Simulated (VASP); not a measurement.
# Infrared activities and static dielectric tensor in VASP: time against k mesh

VASP 6.6.1. In each row only this setting changes. Both runs of a row used the same kind of processor and as many cores (2 or 4) on a shared host; rows can differ in both.

| Material | Functional | Atoms | k mesh, loosest | Irreducible k points | Time (s) | k mesh, tightest | Irreducible k points | Time (s) | Ratio |
|---|---|---|---|---|---|---|---|---|---|
| BN (F-43m) | PBEsol | 2 | 6 × 6 × 6 | 16 | 13 | 14 × 14 × 14 | 104 | 58 | 4.4 |
| AlAs (F-43m) | PBEsol | 2 | 4 × 4 × 4 | 8 | 19 | 14 × 14 × 14 | 104 | 76 | 3.9 |
| Li₂O (Fm-3m) | PBEsol | 3 | 4 × 4 × 4 | 8 | 34 | 14 × 14 × 14 | 104 | 164 | 4.8 |
| SiC (F-43m) | PBE | 2 | 6 × 6 × 6 | 16 | 30 | 16 × 16 × 16 | 145 | 188 | 6.4 |
| GaN (F-43m) | LDA | 2 | 6 × 6 × 6 | 16 | 24 | 16 × 16 × 16 | 145 | 204 | 8.7 |
| KZnF₃ (Pm-3m) | PBEsol | 5 | 4 × 4 × 4 | 10 | 100 | 8 × 8 × 8 | 35 | 238 | 2.4 |
| GaP (F-43m) | PBEsol | 2 | 4 × 4 × 4 | 8 | 41 | 16 × 16 × 16 | 145 | 462 | 11.3 |
| ZrO₂ (P4_2/nmc) | LDA | 6 | 4 × 4 × 4 | 18 | 266 | 8 × 8 × 6 | 60 | 742 | 2.8 |
| MoSe₂ (P6_3/mmc) | PBE+D3(BJ) | 6 | 4 × 4 × 1 | 4 | 118 | 12 × 12 × 4 | 57 | 802 | 6.8 |

The tightest run takes 2.4 to 11.3 times as long as the loosest, 4.8 times in the median. These times include fixed costs, such as the start and steps that the setting doesn't touch.

Hardware used for the timed run behind this: 2 MPI ranks of Intel Xeon 6975P-C (Granite Rapids). The machine was shared with other jobs.
